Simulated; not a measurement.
## Na₂Te: energy along a strain

Na₂Te, Fm-3m, a = 7.314 Å (as given, not relaxed at this level: -0.3 GPa). The structure is a COD entry; whether it is the stable form wasn't checked. The program: r2SCAN, PAW, 500 eV, Γ-centred 6×6×6 mesh on 3 atoms, Gaussian smearing 0.05 eV; no spin polarisation. Cell vectors (Å): 0.000 3.657 3.657; 3.657 0.000 3.657; 3.657 3.657 0.000. The cell is strained by x per cent times the pattern (0 0 0 1 0 0) in the order xx yy zz yz xz xy (engineering shears), with fractional coordinates held. y is the free energy over the start, V0 = 32.605 Å³/atom. Symmetry makes y even in x.

```tsv
x (%)	y (meV/atom)
-2.00	0.63
-1.00	0.16
0.00	0.00
0.25	0.01
0.50	0.04
0.75	0.09
1.25	0.24
1.50	0.35
1.75	?
```

**Question.** Fit y = c2 x² + c4 x⁴ to the other rows, get the stiffness along the pattern, and predict the missing energy.

**Answer.** Least squares on the rows shown. y = 0.1549 x² + 0.0005993 x⁴. The clamped-ion stiffness p·C·p = 2 × 1.549 eV × 160.2 / 32.605 Å³ = 15.2 GPa, which is C44 in these axes. With a term in x⁶ added, the coefficient of x² becomes 0.1626, 5 % more, which shows how far this figure hangs on the form. At x = 1.75 the fit asked for gives 0.48 meV/atom. The run gave 0.48 meV/atom, the same to the digits shown.

Cost: 9 of the runs behind this (r2SCAN single point; inputs of 3 atoms) took 5.5 to 13 s of wall time each (median 10 s), on one thread of Arm Neoverse V2. Launch command: `dft run input.yaml --threads 1 --pin off --max-ram 2560MiB --backend cpu --events-out ev --progress --plain --runs-dir out`. The hosts were shared with other jobs. The program was a development build.
